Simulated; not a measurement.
Set up this calculation, as the native input.

```
Task                : single point
Functional          : PBE
Potentials or basis : all-electron LAPW, scalar-relativistic
Cutoff              : 280 eV (chosen from the basis error)
Basis error allowed : 0.001 eV/atom
k mesh              : 9 × 9 × 9
Occupations         : gaussian, width 0.013 eV
Spin                : collinear spin, ferromagnetic start
Starting moments    : [1.0, 1.0] μB
```

Crystal: TiNi.

```xyz
2
Lattice="2.9881 0.0000 0.0000 0.0000 2.9881 0.0000 0.0000 0.0000 2.9881" Properties=species:S:1:pos:R:3 pbc="T T T"
Ni    0.0000    0.0000    0.0000
Ti    1.4940    1.4940    1.4940
```

The cell comes from a database or a generator and needn't be the stable form of this composition.

The input as run:

input.yaml

```yaml
crystal:
  lattice:
    - [2.98806613, 0.0, 0.0]
    - [0.0, 2.98806613, 0.0]
    - [0.0, 0.0, 2.98806613]
  atoms:
    - { symbol: Ni, position: [0.0, 0.0, 0.0], spin: 1.0 }
    - { symbol: Ti, position: [0.5, 0.5, 0.5], spin: 1.0 }
kpoints:
  mp_grid: { grid: [9, 9, 9] }
scf:
  occupations: { method: gaussian, width: 0.013 }
hamiltonian:
  xc: pbe
  pseudopotentials: { kind: all_electron, lapw: { basis_error: 0.001 } }
magnetization:
  spin_polarized: true
output:
  forces: true
  stress: true
  eigenvalues: true
```

Potentials or basis: all-electron LAPW, scalar-relativistic.

The run is started by

```bash
$ dft run input.yaml --threads 2 --pin off --max-ram 6144MiB --backend cpu --events-out ev --progress --plain --runs-dir out
```

It gave:

| Item | Value |
| --- | --- |
| Pressure | 3.8 GPa |
| Band gap on the k mesh | none (metal or under the smearing width) |
| Net moment | 0.35 μB per cell |
| Absolute moment | 0.35 μB per cell |
| Site moments | Ni +0.16; Ti +0.16 μB |

Run time: 4.8 s on 2 threads of AMD EPYC 9R45 96-Core Processor (Zen 5) (shared host), peak memory 0.47 GiB.
